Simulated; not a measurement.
Relax this structure to zero stress and force, keeping its symmetry:

```xyz
2
Lattice="0.0000 3.1827 3.1827 3.1827 0.0000 3.1827 3.1827 3.1827 0.0000" Properties=species:S:1:pos:R:3 pbc="T T T"
Ga    1.5913    1.5913    1.5913
Bi    0.0000    0.0000    0.0000
```

All numbers below come from an electronic-structure code, DFT PBE, scalar-relativistic, plane waves, PAW.

Plane waves to 420 eV, a k mesh through Γ of 12×12×12 on the computed 2-atom cell and Gaussian smearing (0.10 eV); no spin polarisation.

**Question.** What does it relax to?

**Answer.** The volume increases by 1.36 Å³/atom to 33.60 Å³/atom, and the energy falls by 6.3 meV/atom. Final structure:
```
Ga Bi
1.0
     0.00000    3.22685    3.22685
     3.22685    0.00000    3.22685
     3.22685    3.22685    0.00000
Ga Bi
1 1
Direct
  0.25000 0.25000 0.25000
  0.00000 0.00000 0.00000
```

Spin–orbit coupling is left out, which can shift energies with elements as heavy as these.

Run time: a run of the PBE cell relaxation behind this (2 atoms in its input) took 46 s (wall time) on one thread of Arm Neoverse V1. The host was shared, and the program was a development build.
